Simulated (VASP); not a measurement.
Set up this calculation in VASP 6.6.1, as the native input.

```yaml
Task: density of states
Functional: PBE
Potentials_or_basis: VASP PAW PBE potentials, release 64 (Sc_sv, Ag)
Cutoff: 520 eV
k_mesh: 12 × 12 × 12
Occupations: fermi-dirac, width 0.03 eV
Spin: no spin polarisation
Dipole_correction: no
k_mesh_for_the_DOS: 18 × 18 × 18
Occupations_for_the_DOS: tetrahedron
Further_INCAR_settings: ALGO = Fast; EDIFF = 1e-06
```

ScAg:

```xyz
2
Lattice="3.4120 0.0000 0.0000 0.0000 3.4120 0.0000 0.0000 0.0000 3.4120" Properties=species:S:1:pos:R:3 pbc="T T T"
Sc    1.7060    1.7060    1.7060
Ag    0.0000    0.0000    0.0000
```

One way to write it, as run:

POSCAR

```
ScAg
1.0
    3.4120000000      0.0000000000      0.0000000000
    0.0000000000      3.4120000000      0.0000000000
    0.0000000000      0.0000000000      3.4120000000
Sc Ag
1 1
Direct
    0.5000000000      0.5000000000      0.5000000000
    0.0000000000      0.0000000000      0.0000000000
```

INCAR.step1

```
  ALGO = Fast
  EDIFF = 1E-6
  ENCUT = 520
  GGA = PE
  ISIF = 2
  ISMEAR = -1
  LASPH = True
  LCHARG = True
  LMAXMIX = 4
  LREAL = False
  LWAVE = False
  NBANDS = 18
  NELM = 100
  PREC = Accurate
  SIGMA = 0.03
```

KPOINTS.step1

```
k-points
0
Gamma
  12 12 12
```

INCAR.step2

```
  ALGO = Fast
  EDIFF = 1E-6
  ENCUT = 520
  GGA = PE
  ICHARG = 11
  ISIF = 2
  ISMEAR = -5
  LASPH = True
  LCHARG = False
  LMAXMIX = 4
  LORBIT = 10
  LREAL = False
  LWAVE = False
  NEDOS = 1001
  NELM = 100
  PREC = Accurate
  SIGMA = 0.03
```

KPOINTS.step2

```
k-points
0
Gamma
  18 18 18
```

Potentials or basis: VASP PAW PBE potentials, release 64 (Sc_sv, Ag).

The run is started by

```console
$ cat potpaw_PBE.64/Sc_sv/POTCAR potpaw_PBE.64/Ag/POTCAR > POTCAR
$ cp INCAR.step1 INCAR
$ cp KPOINTS.step1 KPOINTS
$ mpirun -np 1 vasp_std > vasp.out
$ cp INCAR.step2 INCAR
$ cp KPOINTS.step2 KPOINTS
$ mpirun -np 1 vasp_std > vasp.out
```

It gave:

```yaml
Valence_electrons_inside_the_program's_atomic_spheres: Sc 9.32; Ag 9.96
```

It took 110 s on 1 thread of Intel(R) Xeon(R) Platinum 8259CL CPU @ 2.50GHz (Skylake/Cascade Lake), on a shared host, peak memory 0.27 GiB.
